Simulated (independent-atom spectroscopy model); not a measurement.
# SrZrN₂: neutron scattering length density

Material: SrZrN₂, density 5.874 g/cm³ (from a DFT-relaxed cell). Computed from tabulated neutron scattering lengths and cross sections; absorption goes as the wavelength, and magnetic scattering is left out.

Wavelength 2.5 Å.

| Quantity | Value |
| --- | --- |
| Scattering length density | 5.63 × 10⁻⁶ Å⁻² |
| Critical q | 0.0168 Å⁻¹ |
| Absorption coefficient | 0.125 cm⁻¹ |
| Incoherent coefficient | 0.0185 cm⁻¹ |
| N × coherent cross section (no crystal structure) | 0.593 cm⁻¹ |
| 1/e length, absorption and incoherent | 69.6 mm |
| X-ray scattering length density at Cu Kα (rₑNΣf₁, Henke) | 44.1 × 10⁻⁶ Å⁻² |
